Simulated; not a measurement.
The system is BaSi2.

```xyz
3
Lattice="4.0620 0.0000 0.0000 -2.0310 3.5178 0.0000 0.0000 0.0000 5.4091" Properties=species:S:1:pos:R:3 pbc="T T T"
Ba    0.0000    0.0000    0.0000
Si    0.0000    2.3452    2.3571
Si    2.0310    1.1726    3.0520
```

The cell is a database's computed one.

Base run:

| Property | Result |
| --- | --- |
| Program | unnamed code |
| Functional | BLYP |
| Potentials or basis | built-in PAW |
| Cutoff | 420 eV (not typed: the program's choice for these potentials) |
| k mesh | 8 × 8 × 5 |
| Occupations | fermi-dirac, width 0.05 eV |
| Spin | no spin polarisation |

Its results: band gap on the k mesh none (metal or under the smearing width); pressure 3.0 GPa; largest force 0.248 eV/Å.

Problem. The run is repeated on the same cell with these changes: functional from BLYP to RPBE. What comes out?

Solution. Band gap on the k mesh none (metal or under the smearing width); pressure 1.2 GPa; largest force 0.084 eV/Å.

Caveats: spin-orbit coupling is left out, which moves the levels of the heavy elements; the PAW data sets come from PBE, with cores solved anew for the run's functional, which leaves a small shift of forces and pressure.

Wall times with 3 atoms in the input: RPBE band structure, 1.7 s; BLYP band structure, 1.8 s. They ran on 2 threads of Intel Xeon 6975P-C (Granite Rapids). Each time covers all that its run computed. The hosts were shared, and the program was a development build.
